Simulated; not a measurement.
Debugging an all-electron LAPW single point of Nb₃Si, space group Pm-3m (unnamed code through its Python package).

`lapw_nb3si.py`:
```python
# -*- coding: utf-8 -*-
"""All-electron LAPW single point of Nb3Si."""

from dataclasses import dataclass

import dft as az
from pymatgen.core import Structure


@dataclass
class Options:
    kgrid: tuple[int, ...] = (1, 1, 1)
    filling: str = "fermi_dirac"
    max_iterations: int = 100


opts = Options()

lattice = az.Lattice.of(
    (4.22, 0.0, 0.0),
    (0.0, 4.22, 0.0),
    (0.0, 0.0, 4.22),
)
sites = [
    ("Nb", (0.0, 0.5, 0.5)),
    ("Nb", (0.5, 0.0, 0.5)),
    ("Nb", (0.5, 0.5, 0.0)),
    ("Si", (0.0, 0.0, 0.0)),
]
structure = az.Crystal(lattice=lattice)
for symbol, position in sites:
    structure = structure.atom(symbol, position)

job = structure.calculation()
job = job.functional(az.Functional.PBESOL)
job = job.kpoints(*opts.kgrid)
job = job.occupations(opts.filling, width=50 * az.meV)
job = job.scf(max_iterations=opts.max_iterations)
job = job.pseudopotentials("all_electron", lapw=True, basis_error=0.001)
outcome = job.run()
data = outcome.report

print("%-22s %14.5f eV" % ("F = E - TS", data["free_energy_ev"]))
print("%-22s %14.5f eV" % ("E", data["internal_energy_ev"]))
print("%-22s %14.5f eV" % ("Harris-Foulkes", data["harris_foulkes_ev"]))
print("%-22s %14.5f eV" % ("Fermi level", data["fermi_energy_ev"]))

final = Structure(outcome.lattice.cell_ang, [s.symbol for s in outcome.lattice.sites], [s.position_frac for s in outcome.lattice.sites])
# count neighbours out to a fixed multiple of the shortest distance
for index, (site, neighbours) in enumerate(zip(final, final.get_all_neighbors(5.5))):
    first = min(n.nn_distance for n in neighbours)
    shell = [n for n in neighbours if n.nn_distance < 1.2 * first]
    mean = sum(n.nn_distance for n in shell) / len(shell)
    print(f"atom {index} {site.specie.symbol}: {len(shell)} neighbours within 1.2 of the shortest distance, mean {mean:.3f} A")

errors = data["lapw_basis_errors"]
print(f"estimated basis error {1000 * errors['total_ev_per_atom']:.3f} meV/atom, target {1000 * errors['basis_error_target_ev_per_atom']:.3f}")
for sphere in errors["spheres"]:
    print(f"  {sphere['species']:2s} muffin-tin radius {sphere['muffin_tin_radius_ang']:.3f} A, core shells {sphere['core_shells']}")
```

Running `python lapw_nb3si.py` prints:
```text
F = E - TS              -319548.60163 eV
E                       -319548.46620 eV
Harris-Foulkes          -319548.60163 eV
Fermi level                  16.88715 eV
atom 0 Nb: 12 neighbours within 1.2 of the shortest distance, mean 2.984 A
atom 1 Nb: 12 neighbours within 1.2 of the shortest distance, mean 2.984 A
atom 2 Nb: 12 neighbours within 1.2 of the shortest distance, mean 2.984 A
atom 3 Si: 12 neighbours within 1.2 of the shortest distance, mean 2.984 A
estimated basis error 0.211 meV/atom, target 1.000
  Si muffin-tin radius 1.492 A, core shells 1
  Nb muffin-tin radius 1.492 A, core shells 5
```

The script ran to its end, but the result can't be trusted. Why?

The fault: a single k-point is too coarse for this small cell. Mended:

`lapw_nb3si.py`:
```python
# -*- coding: utf-8 -*-
"""All-electron LAPW single point of Nb3Si."""

from dataclasses import dataclass

import dft as az
from pymatgen.core import Structure


@dataclass
class Options:
    filling: str = "fermi_dirac"
    max_iterations: int = 100


opts = Options()

lattice = az.Lattice.of(
    (4.22, 0.0, 0.0),
    (0.0, 4.22, 0.0),
    (0.0, 0.0, 4.22),
)
sites = [
    ("Nb", (0.0, 0.5, 0.5)),
    ("Nb", (0.5, 0.0, 0.5)),
    ("Nb", (0.5, 0.5, 0.0)),
    ("Si", (0.0, 0.0, 0.0)),
]
structure = az.Crystal(lattice=lattice)
for symbol, position in sites:
    structure = structure.atom(symbol, position)

job = structure.calculation()
job = job.functional(az.Functional.PBESOL)
job = job.kpoints(5)
job = job.occupations(opts.filling, width=50 * az.meV)
job = job.scf(max_iterations=opts.max_iterations)
job = job.pseudopotentials("all_electron", lapw=True, basis_error=0.001)
outcome = job.run()
data = outcome.report

print("%-22s %14.5f eV" % ("F = E - TS", data["free_energy_ev"]))
print("%-22s %14.5f eV" % ("E", data["internal_energy_ev"]))
print("%-22s %14.5f eV" % ("Harris-Foulkes", data["harris_foulkes_ev"]))
print("%-22s %14.5f eV" % ("Fermi level", data["fermi_energy_ev"]))

final = Structure(outcome.lattice.cell_ang, [s.symbol for s in outcome.lattice.sites], [s.position_frac for s in outcome.lattice.sites])
# count neighbours out to a fixed multiple of the shortest distance
for index, (site, neighbours) in enumerate(zip(final, final.get_all_neighbors(5.5))):
    first = min(n.nn_distance for n in neighbours)
    shell = [n for n in neighbours if n.nn_distance < 1.2 * first]
    mean = sum(n.nn_distance for n in shell) / len(shell)
    print(f"atom {index} {site.specie.symbol}: {len(shell)} neighbours within 1.2 of the shortest distance, mean {mean:.3f} A")

errors = data["lapw_basis_errors"]
print(f"estimated basis error {1000 * errors['total_ev_per_atom']:.3f} meV/atom, target {1000 * errors['basis_error_target_ev_per_atom']:.3f}")
for sphere in errors["spheres"]:
    print(f"  {sphere['species']:2s} muffin-tin radius {sphere['muffin_tin_radius_ang']:.3f} A, core shells {sphere['core_shells']}")
```

With that change:

```console
$ python lapw_nb3si.py
F = E - TS              -319545.18477 eV
E                       -319545.15479 eV
Harris-Foulkes          -319545.18477 eV
Fermi level                  16.41855 eV
atom 0 Nb: 12 neighbours within 1.2 of the shortest distance, mean 2.984 A
atom 1 Nb: 12 neighbours within 1.2 of the shortest distance, mean 2.984 A
atom 2 Nb: 12 neighbours within 1.2 of the shortest distance, mean 2.984 A
atom 3 Si: 12 neighbours within 1.2 of the shortest distance, mean 2.984 A
estimated basis error 0.149 meV/atom, target 1.000
  Si muffin-tin radius 1.492 A, core shells 1
  Nb muffin-tin radius 1.492 A, core shells 5
```

Notes:
- All-electron totals depend on functional, relativistic treatment and basis; only differences at equal settings carry meaning.
- The run is spin-unpolarised.
- For a metal this k-point mesh is coarse: on a finer one energies can move by several to tens of meV an atom and pressures by half a GPa or more, differences at one mesh by less.
- The zero of the levels is a convention of the potentials, so an absolute Fermi energy is no work function.
- The starting cell is as deposited in a crystallographic database; the results hold for this polymorph, which needn't be the stable one.
- It ran for 10 s on 1 thread of Arm Neoverse V2, on a shared host, peak memory 0.41 GiB.

(A comment or docstring line of the script was reworded after the run, the code is as it ran; lines on the test bed's own set-up are left out of the output.)
